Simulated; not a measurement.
**Structures of Nb$_{3}$Au: which is lowest?**

Plane-wave DFT with scalar-relativistic PAW potentials, cutoff 420 eV, Γ-centred meshes chosen by cell and gap, Gaussian smearing with energies taken to zero width. Every cell was relaxed (cell and atoms) in a run of its own, within the symmetry of its start. Functional: PBE.

Relaxed structures (starts from databases or built by putting these elements on another compound's sites):
A. Pm-3m, 4 atoms in the computed cell, a = 4.151 Å; sites (symmetry × multiplicity) Nb 4/mm.m × 3, Au m-3m × 1; start: built
B. Pm-3n, 8 atoms in the computed cell, a = 5.236 Å; sites (symmetry × multiplicity) Nb -4m.2 × 6, Au m-3. × 2; start: database

Rank them by energy. Could pressure change the order?

```tsv
structure	group	E − E(lowest) (meV/atom)	V (Å³/atom)	gap on mesh (eV)
B	Pm-3n	0.0	17.95	0.00
A	Pm-3m	83	17.88	0.00
```

B is lowest, 83 meV/atom under A. The two lowest differ in volume by under 3 %, too little for a first-order estimate of what pressure does to that pair (other pairs aren't weighed here); with rigid cells even 3 % in favour of the higher one would need about 25 GPa. Other structures may lie lower than all of these, and vibrations aren't counted.

Spin-orbit coupling is left out, which matters for the bands of heavy elements.

Cost: of two timed runs behind this (PBE cell relaxation; inputs of 4 to 8 atoms), the shorter needed 43 s of wall time and the longer 2.8 min, on one thread of Arm Neoverse V2 or Intel Xeon Platinum 8259CL (Skylake/Cascade Lake). The hosts were shared, so the times are rough. The program was a development build.
